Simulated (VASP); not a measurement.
Input of a VASP 6.6.1 run:

File INCAR:

```
PREC     = Accurate       # precision mode
ENCUT    = 520            # plane-wave cutoff, eV
EDIFF    = 1E-6           # SCF threshold, eV
ISMEAR   = 0              # smearing method
SIGMA    = 0.013000000000000001 # smearing width, eV
LREAL    = F              # projectors in reciprocal space
LASPH    = T              # aspherical terms in the spheres
NELM     = 150            # most SCF steps
ALGO     = Fast           # electronic algorithm
ISIF     = 2              # what is computed and relaxed
LWAVE    = F              # write WAVECAR
LCHARG   = F              # write CHGCAR
ISPIN    = 2              # spin polarisation
MAGMOM   = 2 2 2 2 0 0 0 0 0 0 0 0 # initial moments
LORBIT   = 11             # projections on sites
LMAXMIX  = 4              # l up to which the mixer works
GGA      = PE             # functional
```

File KPOINTS:

```
Automatic mesh
0
Gamma
  8 8 5
```

POSCAR

```
VO2
1.0
    6.0150000000     -1.8465000000      0.0000000000
    6.0150000000      1.8465000000      0.0000000000
   -1.7803600742      0.0000000000      6.1682021697
V O
4 8
Direct
    0.0980000000      0.0980000000      0.7000000000
    0.9020000000      0.9020000000      0.3000000000
    0.1950000000      0.1950000000      0.2750000000
    0.8050000000      0.8050000000      0.7250000000
    0.2620000000      0.2620000000      0.6270000000
    0.7380000000      0.7380000000      0.3730000000
    0.0660000000      0.0660000000      0.4050000000
    0.9340000000      0.9340000000      0.5950000000
    0.1370000000      0.1370000000      0.0090000000
    0.8630000000      0.8630000000      0.9910000000
    0.3580000000      0.3580000000      0.2710000000
    0.6420000000      0.6420000000      0.7290000000
```

Potentials or basis: VASP PAW PBE potentials, release 64 (V_sv, O).

Launch:

```bash
$ cat potpaw_PBE.64/V_sv/POTCAR potpaw_PBE.64/O/POTCAR > POTCAR
$ mpirun -np 1 vasp_std > vasp.out
```

(1) What does it give for the site moments?

(2) What does it give for the largest force?

Answers

(1) V +1.21, +0.90; O -0.03, -0.07, -0.08, -0.05 μB.

(2) 3.149 eV/Å.

Caveat: forces of over 1 eV/Å show positions far from the minimum, so gaps and moduli don't describe the material at rest.

Time and hardware: the PBE single point behind this (12 atoms in its input) took 26 min (wall time) on one MPI rank of Intel Xeon 6975P-C (Granite Rapids). The host was shared, so the time is rough.
